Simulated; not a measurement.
# A series in volume ratio on BW2

Results calculated with an electronic-structure code, not measured. Plane-wave density functional theory, PAW datasets, Gaussian smearing 0.05 eV: equation of state, the given cell scaled in volume with shape and atoms relaxed at each volume.

The cell before it is scaled or strained (space group I4/mcm, No. 140):
```
BW2
1.0
     -2.7829     2.7829     2.3757
      2.7829    -2.7829     2.3757
      2.7829     2.7829    -2.3757
B W
2 4
Direct
  0.25000 0.25000 0.00000
  0.75000 0.75000 0.00000
  0.67020 0.17020 0.84040
  0.17020 0.32980 0.50000
  0.32980 0.82980 0.15960
  0.82980 0.67020 0.50000
```

Settings of every row: paw set soft_2; functional r2SCAN; spin treatment none; moment partition spheres; spin axis none; wave cutoff 500 eV; k mesh 8x8x8; symmetry use detected.

Atom hubbard u: 0 on all atoms.

Limits: no spin-orbit coupling, which can matter with elements this heavy.

```csv
row,volume ratio,V (Å³/atom),energy above given cell (meV per atom),pressure (GPa)
1,0.96,11.775,22.86,15.403
2,0.98,12.021,5.54,7.315
3,1,12.266,0,0.01
4,1.02,12.511,?,?
5,1.04,12.757,19.8,-12.53
6,1.07,13.125,57.77,-20.351
```

Question: what energy above given cell and pressure should row 4 give?

Worked fit of energy above given cell. Take u = (V_r/V)^(2/3) − 1 with V_r = 12.266 Å³ an atom, which is twice the finite (Eulerian) strain; such expansions in the strain, on which the Birch-Murnaghan equation of state is built, carry the rest volume and the bulk modulus. The shown rows have u = 0.02761, 0.01354, 0, -0.02583, -0.04412. Least squares give energy above given cell = 0.022 + 4.66 × u + 29779.1 × u² meV per atom; a straight line predicts inner rows, each left out in turn, worse (root mean square 17 against 0.04 meV per atom). The rows lie off it by 0.01, 0.00, -0.02, 0.03, -0.01. Its lowest point lies at u = -0.0001, or V = 12.27 Å³ an atom, and the curvature there gives the bulk modulus with shape and atoms relaxed, B = (4/9)(1 + u)² E″(u)/V = 346 GPa. The withheld row has u = -0.0131, so the fit gives 0.022 + 4.66 × (-0.0131) + 29779.1 × (-0.0131)² = 5.07 meV per atom.

The calculation gave 5.09 meV per atom. The fit lies 0.02 meV per atom (0.035 % of the column's range) below it; its largest miss of a shown row is 0.03 meV per atom.

Worked fit of pressure. Take u = (V_r/V)^(2/3) − 1 with V_r = 12.266 Å³ an atom, which is twice the finite (Eulerian) strain; such expansions in the strain, on which the Birch-Murnaghan equation of state is built, carry the rest volume and the bulk modulus. The shown rows have u = 0.02761, 0.01354, 0, -0.02583, -0.04412. Least squares give pressure = 0.0182 + 520.445 × u + 1333.09 × u² GPa; a straight line predicts inner rows, each left out in turn, worse (root mean square 0.77 against 0.012 GPa). The rows lie off it by -0.001, 0.006, -0.008, 0.005, -0.002 (root mean square 0.0051 GPa). The pressure vanishes at u = -0.0000, or V = 12.27 Å³ an atom, and there the bulk modulus with shape and atoms relaxed is B = −V dP/dV = (2/3)(1 + u) dP/du = 347 GPa. The withheld row has u = -0.0131, so the fit gives 0.0182 + 520.445 × (-0.0131) + 1333.09 × (-0.0131)² = -6.571 GPa.

The calculation gave -6.585 GPa. The fit lies 0.014 GPa (0.039 % of the column's range) above it; its largest miss of a shown row is 0.008 GPa.

Wall time of the runs with 6 atoms in the input, where recorded: r2SCAN fixed-volume relaxation (5 runs), 20 to 24 s each; r2SCAN single point, 39 s. They ran on 4 threads of Arm Neoverse V2. Launch command: `dft run input.yaml --threads 4 --pin off --max-ram 7168MiB --backend cpu --events-out ev --progress --plain --runs-dir out`. The times give a sense of scale, and aren't a controlled comparison. The hosts were shared with other jobs. The program was a development build.
